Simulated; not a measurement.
**CdTe films: biaxial stress and wafer bow**

Plane-wave DFT, PBE, scalar-relativistic PAW potentials, cutoff 420 eV, no spin-orbit coupling; no spin polarisation. CdTe in space group P6_3mc, the wurtzite form, not the usual zinc blende, strained equally along a and b of the conventional cell, with c and the atoms relaxed within the symmetry (a film with c along the normal). Stress is the in-plane mean, tension positive.

```csv
strain (%),stress (GPa),E − E(0) (meV/atom)
-6.0,-4.42,57.1
-4.0,?,24.8
-2.0,-1.36,6.0
+0.0,0.02,0.0
+2.0,1.25,5.8
+4.0,2.32,22.3
+6.0,3.22,47.9
```

Q: Fit the stress, get the biaxial modulus and predict the missing row.

A: A parabola through the given rows is σ = 0.02 + 0.639 ε -0.0171 ε² GPa (ε in %), so M = dσ/dε = 64 GPa at zero. It predicts -2.81 GPa at -4.0 %; the run gave -2.84 GPa. The miss is 0.03 GPa, so the fit holds. The negative square term means that the film is stiffer in compression than in tension. The energies check it: E/V = Mε² at small strain, and a cubic fit with V = 36.30 Å³/atom gives M = 64 GPa, in agreement.

Q: How much does a 100 nm film at +0.2 % strain bow a 300 mm Si(001) wafer 775 μm thick?

A: The fit, without its small constant, gives σ = 0.13 GPa. Stoney's formula, κ = 6σt_f/(M_s t_s²) with M_s = 180.5 GPa for Si(001) (literature), gives |κ| = 0.72×10⁻³ m⁻¹ and a bow κr²/2 = 8.1 μm at r = 150 mm, with the film side concave (tension pulls the edges up). This assumes a single-crystal or fully textured, unrelaxed film at 0 K.

Cost: about 5.8 core-minutes for the runs cited, on Arm Neoverse V1 (shared hosts).